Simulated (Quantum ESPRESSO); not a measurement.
InRh:

```xyz
2
Lattice="3.1960 0.0000 0.0000 0.0000 3.1960 0.0000 0.0000 0.0000 3.1960" Properties=species:S:1:pos:R:3 pbc="T T T"
In    1.5980    1.5980    1.5980
Rh    0.0000    0.0000    0.0000
```

```yaml
Program: Quantum ESPRESSO 7.5
Task: phonons
Functional: PBEsol
Potentials_or_basis: GBRV 1.5 PBEsol
Cutoff: 612 eV
Density_cutoff: 4898 eV
k_mesh: 8 × 8 × 8
Occupations: cold, width 0.2 eV
Spin: no spin polarisation
Target_pressure: 15 GPa
Mixing_beta: 0.5
Most_SCF_iterations: 120
SCF_threshold: 4e-10 Ry
```

The cell and the atoms were relaxed first at 15 GPa, to 15.02 Å³/atom (a = 3.109 Å, b = 3.109 Å, c = 3.109 Å, α = 90.00°, β = 90.00°, γ = 90.00°), and the response was taken there.

Problem. Where do the zone-centre optical modes lie?

Solution. T1u at 213 cm⁻¹ (IR).

Optical modes at Γ, degenerate ones joined:
```csv
cm⁻¹,components,symmetry,active in
213,3,T1u,IR
```

Caveat: the mesh is thin for the phonons of a metal; the cell is more than 3 GPa from zero pressure, which shifts response properties.

Run time: the PBEsol phonon run behind this needed 2.3 min (wall time) on one thread of Intel Xeon 6975P-C (Granite Rapids). The host was shared with other jobs, which can slow a run.
